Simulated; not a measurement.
**BiF₃: what symmetry allows forces and stress to be**

```yaml
crystal:
  lattice:
    - [0.00000, 2.89265, 2.89265]
    - [2.89265, 0.00000, 2.89265]
    - [2.89265, 2.89265, 0.00000]
  atoms:
    - { symbol: Bi, position: [0.00000, 0.00000, 0.00000] }
    - { symbol: F, position: [0.50000, 0.50000, 0.50000] }
    - { symbol: F, position: [0.28889, 0.21111, 0.28889] }
    - { symbol: F, position: [0.75000, 0.75000, 0.75000] }
```

Theory: DFT PBEsol, scalar-relativistic, plane waves, PAW.

Cutoff 420 eV; k points 8×8×8 on the computed 4-atom cell (Γ-centred); Gaussian smearing, width 0.02 eV; no spin polarisation.

This distorted cell has space group Imm2, with 4 operations.

Question: Without a calculation: in which directions can each atom feel a force?

Answer: A force must be left unchanged by every operation that keeps its atom in place, so it lies in the space that those operations leave fixed. Atoms that the group maps onto each other feel forces of one size.
```csv
atom,site symmetry,operations at the site,equivalent to atom,allowed force (Cartesian)
Bi1,mm2,4,1,"along (0.00, 1.00, 0.00)"
F2,mm2,4,2,"along (0.00, 1.00, 0.00)"
F3,mm2,4,3,"along (0.00, 1.00, 0.00)"
F4,mm2,4,4,"along (0.00, 1.00, 0.00)"
```

That leaves 4 independent force components of 12, tied by 1 condition that the forces sum to zero, so 3 remain. A relaxation in this cell that keeps the symmetry moves the atoms in these directions alone.

Question: And the stress tensor?

Answer: It must be invariant under the point group, which leaves 3 independent components: yz, xy vanish; xx = zz.

Question: Do the computed values obey this?

Answer: Yes. Forces (eV/Å):
```
Bi1  0.000  0.020  0.000
F2   0.000  0.643  0.000
F3   0.000 -1.098  0.000
F4   0.000  0.435  0.000
```

Stress (GPa, compression positive, xx yy zz yz xz xy): -4.59 -4.85 -4.59 0.00 2.60 0.00. The program imposes the same operations on density, forces and stress, so this confirms the analysis and is no independent test of the calculation.

Spin–orbit coupling is left out, which can shift energies with elements as heavy as these.

Cost: the PBEsol single point behind this (4 atoms in its input) took 8.9 s of wall time on one thread (processor not recorded). The program was a development build.
